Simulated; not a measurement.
SiF4 on a (001) slab of PtSe2 (P-3m1 (No. 164)), 3 planes, outer planes Se (top) and Se (bottom), 1 a cell of 49.3 Å², relaxed and still whole (its atoms last):

```xyz
17
Lattice="7.5434 0.0000 0.0000 -3.7717 6.5328 0.0000 0.0000 0.0000 22.3737" Properties=species:S:1:pos:R:3 pbc="T T T"
Se    1.8859    1.0888    8.0000
Se    0.0000    4.3552    8.0000
Se    5.6576    1.0888    8.0000
Se    3.7717    4.3552    8.0000
Pt   -0.0008    0.0011    9.2892
Pt   -1.8860    3.2646    9.2876
Pt    3.7738    0.0012    9.2858
Pt    1.8859    3.2662    9.2896
Se   -0.0010    2.1800   10.5766
Se   -1.8833    5.4444   10.5635
Se    3.7717    2.1732   10.5758
Se    1.8849    5.4448   10.5772
Si    4.6724    5.4323   14.1446
F     6.2458    5.3512   14.0692
F     4.2317    5.4032   15.6589
F     4.0292    4.1992   13.3976
F     4.1665    6.7754   13.4902
```

Theory: DFT PBE+D3(BJ), scalar-relativistic, plane waves, PAW. Cutoff 420 eV; k points 3×3×1 on the computed 17-atom cell (Γ-centred); Gaussian smearing, width 0.10 eV; no spin polarisation. The cell repeats along c with a dipole correction in the vacuum.

It binds with 0.25 eV a molecule against the clean slab and the free molecule (no zero-point or thermal terms); its shortest contact is F–Se 3.48 Å. Take first-order desorption with no barrier to adsorption, no reaction on the face and an assumed prefactor of 10^13 s⁻¹.

Problem. How long does a molecule stay at 473 K?

Solution. τ = ν⁻¹·exp(E/k_BT) with k_BT = 0.0408 eV: E/k_BT = 6.1, so τ ≈ 5×10^-11 s. At about one hit a site a second (10⁻⁶ mbar) the coverage is near τ × 1 s⁻¹, so a layer needs more than atmospheric pressure.

Problem. Where does its peak lie in a desorption experiment heated at 2 K/s?

Solution. The peak obeys E/(k_B·T_p²) = (ν/β)·exp(−E/k_BT_p). Solving gives T_p ≈ 95 K (E/k_BT_p = 30.4). An error of 0.1 eV in E moves it by about 38 K, and larger molecules have larger prefactors, which lowers it.

Problem. Is this physisorption or chemisorption?

Solution. The tightest contact, Si–Se 3.71 Å, is 1.61 times the sum of covalent radii, and deformation and lateral interaction add up to 0.00 eV; under 0.01 e cross the plane between them. This is physisorption.

Wall times, where recorded: PBE+D3(BJ) single point (3 runs, 5 to 17 atoms), 3.1 to 19 s each on 4 threads; PBE+D3(BJ) relaxation (5 runs, 5 to 17 atoms), 36 s to 6.3 min each on 1 to 4 threads; PBE+D3(BJ) cell relaxation (3 atoms), 1.7 min on one thread. They ran on AMD EPYC 7R43 (Zen 3) or Intel Xeon Platinum 8488C (Sapphire Rapids), where recorded. Launch command of the longest: `dft run input.yaml --threads 4 --pin off --max-ram 12288MiB --backend cpu --events-out ev --progress --plain --runs-dir out`. Each time covers all that its run computed. Some hosts were shared, and the program was a development build.
